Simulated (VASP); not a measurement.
FeNiS2, 4 atoms in the cell. It takes space group P-3m1 (No. 164, trigonal). Conventional cell: a = 3.413 Å, b = 3.413 Å, c = 5.154 Å, α = 90.00°, β = 90.00°, γ = 120.00°. Ni (site symmetry -3m) is surrounded by 6 S at 2.40 Å and 2 Fe at 2.58 Å. Around Fe (site symmetry -3m) lie 6 S at 2.31 Å and 2 Ni at 2.58 Å. S (site symmetry 3m) is surrounded by 3 Fe at 2.31 Å and 3 Ni at 2.40 Å. The cell comes from a database or a generator and needn't be the stable form of this composition.

- Program: VASP 6.6.1
- Task: single point
- Functional: LDA
- Potentials or basis: VASP PAW LDA potentials, release 64 (Ni, Fe, S)
- Cutoff: 520 eV
- k mesh: 7 × 7 × 4
- Occupations: fermi-dirac, width 0.05 eV
- Spin: no spin polarisation
- Further INCAR settings: ALGO = Normal; EDIFF = 1e-06

Potentials or basis: VASP PAW LDA potentials, release 64 (Ni, Fe, S).

Run with:

```console
$ cat potpaw_LDA.64/Ni/POTCAR potpaw_LDA.64/Fe/POTCAR potpaw_LDA.64/S/POTCAR > POTCAR
$ mpirun -np 1 vasp_std > vasp.out
```

Hardware: 1 thread of Intel(R) Xeon(R) Platinum 8259CL CPU @ 2.50GHz (Skylake/Cascade Lake) (shared host).

Q: How long does it take, and how much memory?

A: Wall time 26 s on 1 thread of Intel(R) Xeon(R) Platinum 8259CL CPU @ 2.50GHz (Skylake/Cascade Lake), with other jobs on the host, peak memory 0.17 GiB. Counts: scf iterations 15, k points 28.
